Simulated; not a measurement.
# CdCO3 (Otavite): properties at the relaxed cell

One table from this session's results is given with a row withheld; the runs are named, their logs left out.

Program: an electronic-structure code. Level of theory: DFT PBEsol, scalar-relativistic, plane waves, PAW. These are calculated values, not measurements.

**The starting structure**

The structure is trigonal, space group R-3c (No. 167). Conventional cell: a = 4.942 Å, b = 4.942 Å, c = 16.185 Å, α = 90.00°, β = 90.00°, γ = 120.00°. Cd (site symmetry -3) is surrounded by 6 O at 2.29 Å. C (site symmetry 32) is surrounded by 3 O at 1.29 Å. O (site symmetry 2) has 1 C at 1.29 Å as nearest neighbours.

Structure file:

```xyz
10
Lattice="2.4711 1.4267 5.3950 -2.4711 1.4267 5.3950 0.0000 -2.8533 5.3950" Properties=species:S:1:pos:R:3 pbc="T T T"
Cd    0.0000    0.0000    0.0000
Cd    0.0000    0.0000    8.0924
C     0.0000    0.0000    4.0462
C     0.0000    0.0000   12.1386
O    -1.1809    1.4267    9.4412
O    -0.6451   -1.7361    9.4412
O     1.8260    0.3094    9.4412
O     1.1809   -1.4267    6.7437
O     0.6451    1.7361    6.7437
O    -1.8260   -0.3094    6.7437
```

It is the result of an earlier relaxation at this level (volume 11.41 Å³/atom; gap on the mesh: 2.80 eV).

Set-up of the first run:

The input, input.yaml:

```yaml
crystal:
  lattice:
    - [2.4461008978, 1.4122570118, 5.3404543285]
    - [-2.4461008978, 1.4122570118, 5.3404543285]
    - [0.0, -2.8245140236, 5.3404543285]
  atoms:
    - { symbol: Cd, position: [0.0, 0.0, 0.0] }
    - { symbol: Cd, position: [0.5, 0.5, 0.5] }
    - { symbol: C, position: [0.25, 0.25, 0.25] }
    - { symbol: C, position: [0.75, 0.75, 0.75] }
    - { symbol: O, position: [0.5110450693, 0.9889549307, 0.25] }
    - { symbol: O, position: [0.25, 0.5110450693, 0.9889549307] }
    - { symbol: O, position: [0.9889549307, 0.25, 0.5110450693] }
    - { symbol: O, position: [0.4889549307, 0.0110450693, 0.75] }
    - { symbol: O, position: [0.75, 0.4889549307, 0.0110450693] }
    - { symbol: O, position: [0.0110450693, 0.75, 0.4889549307] }
basis:
  ecutwfc: 420
kpoints:
  mp_grid: { grid: [6, 6, 6] }
hamiltonian:
  xc: pbesol
scf:
  occupations: { method: gaussian, width: 0.02 }
output:
  forces: true
  stress: true
  eigenvalues: true
  write_density: true
  write_potential: true
  elf: true
  volumetric_format: npy
relax:
  adjacent_minimum: "off"
  f_tol: 0.01
  max_steps: 30
  cell: { stress_tol: 0.1, fix: [volume] }
```

On the command line:

```
$ dft run input.yaml --threads 2 --pin off --max-ram 5120MiB --backend cpu --events-out ev --progress --plain --runs-dir out
```

Steps of the session up to this table: Volume × 0.97; Volume × 1.03; The cell scaled to 0.94 of its volume; The cell scaled to 1.06 of its volume; The cell scaled to 0.91 of its volume; The cell scaled to 1.10 of its volume; Point at V/V0 = 0.88.

One table of the session follows, with a row left open; its other results are not shown here.

It belongs to the step «Fit of the equation of state». 

```
volume (Å³/atom)  energy above the lowest point (meV/atom)  pressure (GPa)  gap on the mesh (eV)
          10.042                                      60.6           15.59                  3.39
          10.385                                      32.4           10.96                  3.27
          10.727                                      13.7            6.79                  3.12
          11.069                                         ?               ?                     ?
          11.412                                       0.0            0.01                  2.80
          11.754                                       2.9           -2.65                  2.64
          12.096                                      11.0           -4.89                  2.47
          12.553                                      28.5           -7.32                  2.26
```

Estimate the missing values for volume (Å³/atom) = 11.069.

Worked estimate for «energy above the lowest point (meV/atom)». A straight line through the neighbours (10.727, 13.7) and (11.412, 0.0) gives 13.7 + (0.0 − 13.7) × (11.069 − 10.727) / (11.412 − 10.727) = 6.9; a parabola fitted to 4 rows on both sides gives 3.3.

**Answer.** energy above the lowest point (meV/atom): 3.3; pressure (GPa): 3.16; gap on the mesh (eV): 2.97. In «energy above the lowest point (meV/atom)» the line misses by +3.6 and the parabola by 0.0.

Cost: 7 of the runs behind this (PBEsol fixed-volume relaxation; inputs of 10 atoms) needed 70 s to 2.6 min of wall time each (median 1.8 min), on 2 threads of Intel Xeon at 2.5 GHz (Skylake/Cascade Lake). The hosts were shared with other jobs. The program was a development build.
